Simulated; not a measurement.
## Deforming ZrIr

```yaml
crystal:
  lattice:
    - [3.31800, 0.00000, 0.00000]
    - [0.00000, 3.31800, 0.00000]
    - [0.00000, 0.00000, 3.31800]
  atoms:
    - { symbol: Zr, position: [0.50000, 0.50000, 0.50000] }
    - { symbol: Ir, position: [0.00000, 0.00000, 0.00000] }
```

Atom numbers follow the list: Zr1, Ir2.

The cell is COD entry 1523583, as deposited and not checked against the literature; nothing was relaxed.

Spin polarisation is left out, and whether a magnetic state lies lower isn't shown here.

No spin–orbit coupling, which matters for the heavy atoms here.

Theory: DFT, PBE, all-electron LAPW, scalar-relativistic.

The runs use a Γ-centred 10×10×10 k mesh, Fermi–Dirac smearing of 0.05 eV, basis error target 0.25 meV/atom, no spin polarisation.

The unchanged cell is at -2.16 GPa, so energy changes include a term −P ΔV where the volume moves.

In a metal, stresses and small energies carry noise from the k mesh.

x, y and z are the Cartesian axes of the cell as listed; fractional coordinates follow a strain, and an engineering shear is twice the off-diagonal strain component.

Q: With this change (x and y strained by +2 %, z held), what becomes of the energy and stress?

A: Energy change +26 meV/atom; stress change (xx, yy, zz, yz, xz, xy) -6.73, -6.73, -6.13, 0.00, 0.00, 0.00 GPa, compression positive.

Q: With this change (xy engineering shear strain of +1 %), what becomes of the energy and stress?

A: Energy change under 1 meV/atom; stress change (xx, yy, zz, yz, xz, xy) 0.02, 0.02, 0.01, 0.00, 0.00, -0.54 GPa, compression positive.

Q: With this change (atom 2 (Ir) moved by (0.0000, 0.0000, 0.2000) Å), what becomes of the energy and stress and forces?

A: Energy change +44 meV/atom; stress change (xx, yy, zz, yz, xz, xy) 2.62, 2.62, 1.61, 0.00, 0.00, 0.00 GPa, compression positive; change of the force on Ir2 (0.000, 0.000, -0.902) eV/Å.

Q: What force constant does this one finite step give for Ir2 along its displacement (all its periodic images move with it)?

A: k = −ΔF·u/|u|² = 4.51 eV/Å², so the force pulls the atom back.

Run times: 4 timed runs behind this (inputs of 2 atoms) took 41 s to 2 min of wall time each, on one thread of Arm Neoverse V1 (where recorded). Launch command of the longest: `dft run input.yaml --threads 1 --pin off --max-ram 2048MiB --backend cpu --events-out ev --progress --plain --runs-dir out`. Some hosts were shared, and the program was a development build.
